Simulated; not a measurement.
**How much do the gradients of TiP₂S₆ depend on the method?**

Cell: a COD entry, ions relaxed with PBE at fixed cell.

Space group Fdd2 (No. 43); a = 7.4400, b = 10.8420, c = 21.5350 Å.

| site | Wyckoff | site symmetry | x | y | z |
| --- | --- | --- | --- | --- | --- |
| Ti | 8a | ..2 | 0.5000 | 0.5000 | 0.5993 |
| P | 16b | 1 | 0.3635 | 0.8149 | 0.1893 |
| S7 | 16b | 1 | 0.2576 | 0.4857 | 0.6760 |
| S11 | 16b | 1 | 0.4870 | 0.7777 | 0.2720 |
| S15 | 16b | 1 | 0.4809 | 0.7223 | 0.6144 |

One atom of each set is listed; the run and its k-mesh use a cell of 18 atoms with edges of 12.06, 11.39, 6.57 Å.

First run. All values are calculated (DFT, PBE, plane waves and PAW, scalar-relativistic, collinear spin, 420 eV cutoff, Γ-centred 5×5×5 k-points, Fermi–Dirac smearing 0.02 eV), not measured. Start moments as typed (μB): 2 on each Ti, none on the rest.

```json
{"site": "Ti", "V_zz (10²¹ V/m²)": "-2.27", "η": "0.41"}
{"site": "P", "V_zz (10²¹ V/m²)": "-0.50", "η": "0.77"}
{"site": "S7", "V_zz (10²¹ V/m²)": "16.12", "η": "0.30"}
{"site": "S11", "V_zz (10²¹ V/m²)": "17.11", "η": "0.17"}
{"site": "S15", "V_zz (10²¹ V/m²)": "16.01", "η": "0.34"}
```

Second run. The same atoms and settings, except that the functional is r2SCAN and the cutoff is 500 eV.

Q: Given the first result, estimate the second.

A: 

```csv
site,V_zz,η,change of V_zz
Ti,-2.26,0.39,+0.01
P,-0.57,0.54,-0.07
S7,16.37,0.34,+0.25
S11,17.31,0.20,+0.20
S15,16.27,0.35,+0.26
```

The largest change of V_zz is on S15, from 16.01 to 16.27. In per cent, |V_zz| changes by 0 on Ti, +1 to +2 on S (all sites that start above 0.5). Where |V_zz| stays above 0.1, η moves most on P, from 0.77 to 0.54.

The start moments die out, and the run ends without spin.
For the second run: The largest force is 0.3 eV/Å, so the atoms aren't at the calculated equilibrium and relaxing them would move these values. The program didn't check the stability of this electronic state in full, so a lower one may lie near.

Of two timed runs behind this (inputs of 18 atoms), the shorter took 3 min of wall time and the longer 3.7 min, on 4 threads of Intel Xeon Platinum 8488C (Sapphire Rapids). Launch command: `dft run input.yaml --threads 4 --pin off --max-ram 8192MiB --backend cpu --events-out ev --progress --plain --runs-dir out`. The hosts were shared with other jobs. The program was a development build.
